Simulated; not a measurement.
**TiRh under pressure: fit and missing row**

TiRh, P4/mmm, a = 2.949 Å, c = 3.384 Å. The structure is a COD entry; whether it is the stable form wasn't checked. The program: r2SCAN, PAW, 500 eV, Γ-centred 14×14×12 mesh on 2 atoms, Gaussian smearing 0.10 eV; no spin polarisation. Cell and atoms are relaxed at each pressure, and no other structure is tried, so the rows at high pressure may lie past a change of phase.

```
V (Å³/atom) P (GPa)
          ?    60.00
     13.125    30.00
     13.806    15.00
     14.193     8.00
     14.511     2.95
     14.715     0.00
     14.944    -3.06
```

Task: Take V0 = 14.715 Å³/atom, fit the third-order Birch–Murnaghan form to the other rows, and predict the missing volume.

Result: With the Eulerian strain f = ½[(V0/V)^(2/3) − 1] and y = P/[3f(1 + 2f)^(5/2)], the form is the line y = B0 + 1.5 B0 (B0′ − 4) f. Rows (f, y): 0.03961, 208.7; 0.02171, 207.1; 0.01219, 206.0; 0.00468, 205.3; -0.00512, 204.4. Means f = 0.01461, y = 206.30; Σ(Δf)² = 0.001169, ΣΔfΔy = 0.1138; the slope is their ratio. y = 204.9 + 97.36 f GPa, so B0 = 204.9 GPa and B0′ = 4 + 2 × (97.36)/(3 × 204.9) = 4.32. P = 60.00 GPa is met at f = 0.06856 (y = 211.58), so V = V0 (1 + 2f)^(−3/2) = 12.135 Å³/atom. The run gave 12.131 Å³/atom, so the fit is 0.004 Å³/atom too high, a small miss on the scale of the series. The form still works here, 91 % of the fitted range beyond its end.

The mesh isn't the same in all rows (14×14×12, 16×16×14).

Time and hardware: 7 of the runs behind this (inputs of 2 atoms) needed 73 s to 2 min of wall time each (median 86 s), on one thread of Arm Neoverse V1 or Arm Neoverse V2. Among them: r2SCAN cell relaxation, 97 s. Launch command: `dft run input.yaml --threads 1 --pin off --max-ram 2560MiB --backend cpu --events-out ev --progress --plain --runs-dir out`. The hosts were shared, and the program was a development build.
